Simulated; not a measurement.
All cells below were computed with PBE (plane-wave PAW, no spin polarisation, atoms fixed as given).

Task: Which of them gave these results: no gap, pressure 2.1 GPa, largest force 0.00 eV/Å, largest positive Bader charge +0.82 e?
A.
NbRu3 (420 eV, 9×9×9 mesh on the cell that ran, as a rule the primitive one, fermi-dirac 0.012 eV)
```
Nb Ru
1.0
     3.84521    0.00000    0.00000
     0.00000    3.84521    0.00000
     0.00000    0.00000    3.84521
Nb Ru
1 3
Direct
  0.00000 0.00000 0.00000
  0.00000 0.50000 0.50000
  0.50000 0.00000 0.50000
  0.50000 0.50000 0.00000
```
B.
MgCO3 (420 eV, 7×7×7 mesh on the cell that ran, as a rule the primitive one, fermi-dirac 0.1 eV)
Space group R-3c:H (No. 167). a = 4.673 Å, b = 4.673 Å, c = 15.146 Å, α = 90.00°, β = 90.00°, γ = 120.00°
```csv
atom,site,symmetry,x,y,z
Mg,6b,-3.,0.0000,0.0000,0.5000
C,6a,32,0.3333,0.6667,0.4167
O,18e,.2,0.6123,0.6667,0.4167
```
C.
NaS (420 eV, 10×10×10 mesh on the cell that ran, as a rule the primitive one, fermi-dirac 0.1 eV)
```
Na S
1.0
     0.00000    2.78847    2.78847
     2.78847    0.00000    2.78847
     2.78847    2.78847    0.00000
Na S
1 1
Direct
  0.00000 0.00000 0.00000
  0.50000 0.50000 0.50000
```

Result: C. The others gave MgCO3: gap 4.97 eV, -1.2 GPa; NbRu3: no gap, 11.0 GPa.

Origins: MgCO3, a database entry at a rescaled volume; NaS, a known structure type with other elements, at an estimated volume; NbRu3, a known structure type with other elements, at an estimated volume. Caveats for one or more cells: an odd or shifted mesh can miss the band edges, so this level's true gap may be smaller; many states at the Fermi level without spin polarisation, so a magnetic state may lie lower.

Run times: 3 timed runs behind this (inputs of 2 to 10 atoms) took 9.6 to 73 s of wall time each, on one thread (processor not recorded). The program was a development build.
